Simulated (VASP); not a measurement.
Results of a calculation; reference values are marked as such.
# Does it matter? PREC in cohesive energy

In 21 series on 15 materials only this choice changed; each option is compared with the first row's run of the same material. Wanted: cohesive energy within 0.01 eV/atom.

| PREC | Runs | Within half of the tolerance | Further off | No result | Median time against the first row |
|---|---|---|---|---|---|
| Accurate | 21 | 21 | 0 | 0 | 1 |
| Normal | 21 | 19 | 2 | 0 | 0.55 |

Times are compared on one kind of processor with the same number of cores, for runs of at least five seconds.

«Normal» saves the most among those that agree in at least nine runs of ten: its median run takes 0.55 of the first row's time.

Materials: BN, BeSe, Bi₂Te₃, C, GaAs, Ge, InP, MgB₂, MnO, MoTe₂, NbAs, PbS, Si, SrO, ZnS.

Cost: 21 timed runs behind this (inputs of 2 to 6 atoms) took 12 min to 2.2 h of wall time each (median 38 min), on 4 MPI ranks of various AMD EPYC and Intel Xeon processors. The hosts were shared, so the times are rough.
